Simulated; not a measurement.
Quadrupolar parameters in Cs2ZnBr4

The cell is an entry of the Crystallography Open Database (COD), ions relaxed with PBE at fixed cell.

```cif
data_Cs2ZnBr4
_symmetry_space_group_name_H-M 'Pnma'
_symmetry_Int_Tables_number 62
_cell_length_a 10.1960
_cell_length_b 7.7700
_cell_length_c 13.5170
_cell_angle_alpha 90.000
_cell_angle_beta 90.000
_cell_angle_gamma 90.000
loop_
_atom_site_label
_atom_site_type_symbol
_atom_site_symmetry_multiplicity
_atom_site_Wyckoff_symbol
_atom_site_fract_x
_atom_site_fract_y
_atom_site_fract_z
Cs1 Cs 4 c 0.4753 0.2500 0.8331
Cs5 Cs 4 c 0.6353 0.2500 0.4018
Zn Zn 4 c 0.2375 0.2500 0.4216
Br13 Br 4 c 0.3115 0.2500 0.5924
Br17 Br 4 c 0.0020 0.2500 0.3972
Br21 Br 8 d 0.3303 0.9946 0.3472
```

One atom of each set is listed.

Method: Kohn–Sham DFT, r2SCAN, plane waves and PAW, scalar-relativistic, 500 eV cutoff, Γ-centred 3×4×2 k-points, Fermi–Dirac smearing 0.02 eV.

C_Q = eQV_zz/h, which is 24.18 MHz for Q = 1 b and V_zz = 10²¹ V/m²; η = (V_xx − V_yy)/V_zz.

¹³³Cs: I = 7/2, Q = -3.430 mb; ⁶⁷Zn: I = 5/2, Q = 122.0 mb; ⁸¹Br: I = 3/2, Q = 257.9 mb. Q values from Pyykkö, Mol. Phys. 116, 1328 (2018).

**Question.** Give the quadrupolar parameters of the distinct sites.

**Answer.** 

| site | atoms | first shell | V_xx, V_yy, V_zz (10²¹ V/m²) | η | C_Q (MHz) |
| --- | --- | --- | --- | --- | --- |
| Cs1 | 4 | 9 Br at 3.57–3.99 Å | 0.97, 2.91, -3.88 | 0.50 | 0.322 |
| Cs5 | 4 | 11 Br at 3.74–4.38 Å; also 1 Zn at 4.07 Å | -0.85, -1.26, 2.11 | 0.19 | -0.175 |
| Zn | 4 | 4 Br at 2.42–2.43 Å | -0.35, -0.40, 0.75 | 0.06 | 2.21 |
| Br13 | 4 | 1 Zn at 2.43 Å | -10.03, -11.83, 21.9 | 0.08 | 136 |
| Br17 | 4 | 1 Zn at 2.42 Å | -11.32, -11.41, 22.7 | 0.00 | 142 |
| Br21 | 8 | 1 Zn at 2.42 Å | -10.21, -11.06, 21.3 | 0.04 | 133 |

At Br13, Br17 and Br21 V_zz points along its bond to Zn (within 4°) in each case. At Cs1 V_zz points along its shortest bond, to Br (within 10°).

Without spin–orbit coupling (the program notes it for Cs) the gradients can shift by some per cent, and by up to a factor of two, as the program warns. With these PAW files V_zz is typically within 2 to 3 % of all-electron values, but misses above 10 % occur on Zn.

Hardware: 1 thread of Intel Xeon Platinum 8488C (Sapphire Rapids) (x86_64; 16 cores open to the job, memory cap 3.0 GiB, no GPU), a shared host with a load of 0.3 a core. Wall time 8.4 min, CPU time 8.2 min, peak memory 3 GiB.
